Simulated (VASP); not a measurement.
Input of a VASP 6.6.1 run:

File INCAR:

```
SYSTEM = Cu6O5
ALGO = Normal ; DIPOL = 0.5 0.5 0.500
EDIFF = 1E-7 ; ENCUT = 520
GGA = PE ; IDIPOL = 3
ISIF = 2 ; ISMEAR = -1
LASPH = .TRUE. ; LCHARG = .FALSE.
LDIPOL = .TRUE. ; LREAL = .FALSE.
LWAVE = .FALSE. ; NBANDS = 59
NELM = 80 ; PREC = Accurate
SIGMA = 0.05
```

Contents of KPOINTS:

```
k-points
0
G
  9 9 1
  0 0 0
```

File POSCAR:

```
Cu6O5
1.0
    2.9328708085      0.0000000000      0.0000000000
   -0.2297489625      2.9238581692      0.0000000000
    0.0000000000      0.0000000000     27.8898200000
Cu O
6 5
Direct
    0.5000000000      0.0000000000      0.2689153247
    0.0000000000      0.5000000000      0.3613491948
    0.5000000000      0.0000000000      0.4537830649
    0.0000000000      0.5000000000      0.5462169351
    0.5000000000      0.0000000000      0.6386508052
    0.0000000000      0.5000000000      0.7310846753
    0.5000000000      0.5000000000      0.3151322597
    0.5000000000      0.5000000000      0.4075661299
    0.5000000000      0.5000000000      0.5000000000
    0.5000000000      0.5000000000      0.5924338701
    0.5000000000      0.5000000000      0.6848677403
```

Potentials or basis: VASP PAW PBE potentials, release 64 (Cu, O).

Launch:

```sh
$ cat potpaw_PBE.64/Cu/POTCAR potpaw_PBE.64/O/POTCAR > POTCAR
$ mpirun -np 1 vasp_std > vasp.out
```

Question: Estimate the band gap on the k mesh.

Answer: None (metal or under the smearing width).

Question: Predict the largest force.

Answer: 0.460 eV/Å.

Forces in eV/Å, atoms in the order of the input:
```
Cu   0.000  0.000  0.460
Cu   0.000  0.000 -0.270
Cu   0.000  0.000  0.001
Cu   0.000  0.000 -0.001
Cu   0.000  0.000  0.270
Cu   0.000  0.000 -0.460
O    0.000  0.000 -0.323
O    0.000  0.000  0.013
O    0.000  0.000  0.000
O    0.000  0.000 -0.013
O    0.000  0.000  0.323
```

Caveat: the run has no spin polarisation; semilocal functionals often make such compounds metallic where correlation or magnetic order opens a gap, which also shifts bond lengths.

Time and hardware: the PBE single point behind this (11 atoms in its input) took 11 min of wall time on one MPI rank of Intel Xeon Platinum 8488C (Sapphire Rapids). The host was shared, so the time is rough.
